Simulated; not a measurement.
**AgO under changes of volume**

One of the cells (13.963 Å³/atom); the others are scaled copies at fixed shape and fractional positions:

```
Ag O
1.0
     0.00000    2.40800    2.40800
     2.40800    0.00000    2.40800
     2.40800    2.40800    0.00000
Ag O
1 1
Direct
  0.00000 0.00000 0.00000
  0.75000 0.75000 0.75000
```

```yaml
Program: an electronic-structure code
Functional: PBE
Potentials_or_basis: all-electron LAPW, scalar-relativistic
Cutoff: 422 eV (chosen from the basis error)
Basis_error_allowed: 0.0005 eV/atom
k_mesh: 10 × 10 × 10
Occupations: fermi-dirac, width 0.05 eV
Spin: no spin polarisation
```

| volume (Å³/atom) | energy over the lowest point (meV/atom) | pressure (GPa) |
| --- | --- | --- |
| 13.125 | 194.56 | 30.4 |
| 13.404 | 145.76 | 25.8 |
| 13.683 | 104.45 | 21.8 |
| 13.963 | ? | ? |
| 14.242 | 41.32 | 14.8 |
| 14.521 | 18.21 | 11.8 |
| 14.800 | 0.00 | 9.2 |

What does the run at 13.963 Å³/atom give?

Energy over the lowest point 69.86 meV/atom; pressure 18.1 GPa.

Worked out: A Birch-Murnaghan fit of order 3 (a polynomial in V^(-2/3)) to the other rows has no minimum within the range. It gives 69.80 meV/atom at 13.963 Å³/atom, against the run's 69.86, and -dE/dV = 18.0 GPa, against 18.1.

Energies are extrapolated to zero smearing.

Caveats: an odd number of electrons without spin polarisation forces a metal; a magnetic or distorted state may lie lower.

Cost: 6 timed runs behind this (PBE single point; inputs of 2 atoms) took 25 to 27 s of wall time each (median 26 s), on one thread of Arm Neoverse V1. Launch command: `dft run input.yaml --threads 1 --pin off --max-ram 2560MiB --backend cpu --events-out ev --progress --plain --runs-dir out`. The hosts were shared, and the program was a development build.
